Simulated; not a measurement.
## Equilibrium volume of NbIr by functional

```xyz
2
Lattice="2.8782 0.0000 0.0000 0.0000 2.8782 0.0000 0.0000 0.0000 3.8742" Properties=species:S:1:pos:R:3 pbc="T T T"
Nb    1.4391    1.4391    1.9371
Ir    0.0000    0.0000    0.0000
```

The cell is the one relaxed in the Materials Project (mp-1359), not relaxed further here; entries there can be hypothetical.

No spin–orbit coupling, which matters for the heavy atoms here.

All-electron LAPW, scalar-relativistic.

Numerical set-up: a Γ-centred 14×14×11 k mesh, Fermi–Dirac smearing of 0.05 eV, basis error target 0.25 meV/atom, no spin polarisation.

With PBEsol, a Birch–Murnaghan fit over five volumes gives V0 = 15.56 Å³/atom, B0 = 281.6 GPa and B0′ = 4.49. At the listed cell (16.05 Å³/atom) the functionals give these pressures:

```tsv
functional	P (GPa)
PBEsol	-8.03
LDA	-12.67
r²SCAN	-3.36
PBE	0.24
```

**Question.** Taking the stiffness at this cell, B = B0 + B0′P = 245.5 GPa, to hold for all functionals, estimate each one's zero-pressure volume for this shape.

**Answer.** Murnaghan's form from the cell, V0 = V (1 − B0′P/B)^(−1/B0′), gives LDA 15.32, r²SCAN 15.84, PBE 16.06 Å³/atom, against 15.56 for PBEsol; in length, LDA -0.5 %, r²SCAN +0.6 %, PBE +1.1 % from PBEsol. Each functional's own stiffness differs, by 20 to 30 % at times, and the shifts of volume are uncertain by as much.

**Question.** A second LDA run at V/V(cell) = 0.96 gives -2.01 GPa. Use both LDA points to improve its estimate.

**Answer.** The mean modulus over that step is −ΔP/Δln V = 261 GPa. A Murnaghan curve with the same B0′ through both points has B0 = 295 GPa and V0 = 15.30 Å³/atom, which confirms the first estimate of 15.32.

Time and hardware: 9 timed runs behind this (inputs of 2 atoms) took 88 s to 2.6 min of wall time each (median 2.1 min), on one thread of Arm Neoverse V1 or Arm Neoverse V2. Launch command: `dft run input.yaml --threads 1 --pin off --max-ram 2048MiB --backend cpu --events-out ev --progress --plain --runs-dir out`. The hosts were shared, and the program was a development build.
